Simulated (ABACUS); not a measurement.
LaP: equation of state with PBEsol

LaP:

```xyz
2
Lattice="0.0000 3.0125 3.0125 3.0125 0.0000 3.0125 3.0125 3.0125 0.0000" Properties=species:S:1:pos:R:3 pbc="T T T"
La    0.0000    0.0000    0.0000
P     3.0125    3.0125    3.0125
```

```yaml
Program: ABACUS 3.10.1
Task: equation of state
Functional: PBEsol
Potentials_or_basis: PseudoDojo NC SR 0.4.1 PBE standard
Cutoff: 1510 eV
Density_cutoff: 6041 eV
Basis: plane waves
k_mesh: 6 × 6 × 6
Occupations: fermi-dirac, width 0.05 eV
Spin: no spin polarisation
Radial_cutoff_of_the_potentials_pseudo_rcut: 7 bohr
SCF_threshold_on_the_density: 1e-08
Max_SCF_steps: 100
Eigensolver: dav
Mixing: broyden
Mixing_share: 0.7
Symmetry_key: 1
Bands: 12
```

The equilibrium volume is 26.78 Å³/atom, the bulk modulus is 77 GPa and the pressure derivative of the bulk modulus is 3.6 (rough: it moves with the points fitted).

Energy against volume, from the lowest point:
| volume (Å³/atom) | energy (meV/atom) |
| --- | --- |
| 25.699 | 11.01 |
| 26.792 | 0.00 |
| 27.886 | 10.35 |
| 28.979 | 38.41 |

All runs of the series together: 40 s on 4 threads of Intel(R) Xeon(R) 6975P-C (Granite Rapids), on a shared host.

Caveat: the potentials were made for another functional, which shifts forces and pressure. The run has no spin-orbit coupling, so splittings on La are missing.
